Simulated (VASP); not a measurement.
YN: equation of state with PBE

The system is YN.

```
CELL_PARAMETERS angstrom
4.03987 0.00000 0.00000
-2.01994 3.49863 0.00000
0.00000 0.00000 4.92983
ATOMIC_POSITIONS crystal
Y 0.66667 0.33333 0.25000
Y 0.33333 0.66667 0.75000
N 0.66667 0.33333 0.75000
N 0.33333 0.66667 0.25000
```

The cell comes from a database or a generator and needn't be the stable form of this composition.

```json
{
  "Program": "VASP 6.6.1",
  "Task": "equation of state",
  "Functional": "PBE",
  "Potentials or basis": "VASP PAW PBE potentials, release 64 (Y_sv, N)",
  "Cutoff": "520 eV",
  "k mesh": "8 × 8 × 6",
  "Occupations": "fermi-dirac, width 0.05 eV",
  "Spin": "no spin polarisation",
  "Further INCAR settings": "ALGO = Normal; EDIFF = 1e-07; NBANDS = 24"
}
```

```yaml
Equilibrium_volume: 17.25 Å³/atom
Bulk_modulus_at_fixed_shape_and_positions: 130 GPa
Pressure_derivative_of_the_bulk_modulus: 4.1
```

Energy against volume, from the lowest point:
| volume (Å³/atom) | energy (meV/atom) |
| --- | --- |
| 16.374 | 19.10 |
| 16.723 | 6.29 |
| 17.071 | 0.14 |
| 17.420 | 0.00 |
| 17.768 | 5.28 |
| 18.116 | 15.44 |
| 18.465 | 30.02 |

All runs of the series together: 4.7 min on 1 thread of AMD EPYC 9R45 96-Core Processor (Zen 5), with other jobs on the host.

Caveat: the cell was scaled at fixed shape and fractional positions, which overstates the stiffness of a crystal with free parameters, most of all of layers and chains.
